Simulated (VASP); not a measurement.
NiO:

```
CELL_PARAMETERS angstrom
0.00000 2.09131 2.09131
2.09131 0.00000 2.09131
2.09131 2.09131 0.00000
ATOMIC_POSITIONS crystal
Ni 0.00000 0.00000 0.00000
O 0.50000 0.50000 0.50000
```

Base run:

| Quantity | Value |
| --- | --- |
| Program | VASP 6.6.1 |
| Functional | LDA |
| Potentials or basis | VASP PAW LDA potentials, release 64 (Ni, O) |
| Cutoff | 520 eV |
| k mesh | 8 × 8 × 8 |
| Occupations | gaussian, width 0.05 eV |
| Spin | collinear spin, ferromagnetic start |
| Starting moments | [1.0, 0.0] μB |

Its results: pressure -20.4 GPa; site moments Ni +0.60; O +0.11 μB.

Q: The run is repeated on the same cell with these changes: fixed moment from none to 4 μB; hubbard terms from none to Ni d U = 8 eV. What comes out?

A: Pressure 62.8 GPa; site moments Ni +2.52; O +1.05 μB.

Caveats: a cell with one magnetic atom can't hold antiferromagnetic order, which such compounds often take; so large a pressure means that the cell lies far from this level's equilibrium, or that cutoff or potentials fall short (some runs); the moment is held away from its start (some runs); the pressure on the cell as given is tens of GPa (some runs); the total moment is fixed, so each spin has its own Fermi level (some runs).

Wall time of the runs with 2 atoms in the input: LDA single point, 13 s; LDA+U single point, 16 s. They ran on one MPI rank of Intel Xeon Platinum 8488C (Sapphire Rapids). Launch command: `mpirun -np 1 vasp_std > vasp.out`. This isn't a like-for-like benchmark. The hosts were shared with other jobs.
